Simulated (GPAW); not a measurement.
W:

```
CELL_PARAMETERS angstrom
0.00000 2.03000 2.03000
2.03000 0.00000 2.03000
2.03000 2.03000 0.00000
ATOMIC_POSITIONS crystal
W 0.00000 0.00000 0.00000
```

This isn't the form of W at room conditions, which is bcc.

| Quantity | Value |
| --- | --- |
| Program | GPAW 26.7.0 |
| Task | relaxation of cell and atoms |
| Functional | LDA |
| Potentials or basis | the program's PAW data sets (release 1.2.1) made for this functional |
| Cutoff | 600 eV |
| Basis | pw |
| k mesh | 11 × 11 × 11 |
| Occupations | fermi-dirac, width 0.05 eV |
| Spin | no spin polarisation |

At the start: pressure -18.5 GPa; volume 16.73 Å³/atom.

**Question.** How do energy, volume and symmetry change on relaxing?

**Answer.** Over 4 steps the energy falls by 64.9 meV/atom and the volume is 15.67 Å³/atom (-6.4 %); space group Fm-3m (No. 225, to 0.05 Å).

The path:
| step | energy change (eV) | largest force (eV/Å) | pressure (GPa) | volume (Å³) |
| --- | --- | --- | --- | --- |
| 1 | 0.0000 | 0.0000 | -18.52 | 16.73 |
| 2 | -0.0600 | 0.0000 | 5.68 | 15.40 |
| 3 | -0.0649 | 0.0000 | -0.34 | 15.68 |
| 4 | -0.0649 | 0.0000 | 0.00 | 15.67 |

Final structure:
```
W
1.0
     0.00000    1.98602    1.98602
     1.98602    0.00000    1.98602
     1.98602    1.98602    0.00000
W
1
Direct
  0.00000 0.00000 0.00000
```

Caveat: the real-space grid changes only in steps as the cell moves.

Time and hardware: the LDA cell relaxation behind this took 25 s of wall time on one thread of Arm Neoverse V2. The host was shared, so the time is rough.
